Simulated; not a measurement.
Input and command of a calculation (plane waves; scalar-relativistic PAW potentials unless the input names others):

```yaml
crystal:
  lattice:
    - [0.0, 2.7255, 2.7255]
    - [2.7255, 0.0, 2.7255]
    - [2.7255, 2.7255, 0.0]
  atoms:
    - { symbol: Al, position: [0.0, 0.0, 0.0] }
    - { symbol: P, position: [0.75, 0.75, 0.75] }
basis:
  ecutwfc: 500
kpoints:
  mp_grid: { grid: [8, 8, 8] }
hamiltonian:
  xc: r2scan
scf:
  max_iter: 60
output:
  forces: true
  eigenvalues: true
  stress: true
```

```bash
dft run input.yaml --threads 1 --pin off --max-ram 2560MiB --backend cpu --events-out ev --progress --plain --runs-dir out
```

Problem. Will this input run?

Solution. The program refuses it, because of no occupation method (scf.occupations: {"method": "gaussian", "width": 0.05} → not typed). With the sound run's settings it is accepted.

Abridged log:
```
Error: YAML parse error: `scf.occupations.method` is required: fixed only where the cell keeps a band gap throughout the run, explicit beside scf.occupations.values (under evaluate: without them), else a smearing such as fermi_dirac (scf.occupations.width is optional; its entry in the input reference gives the default)
```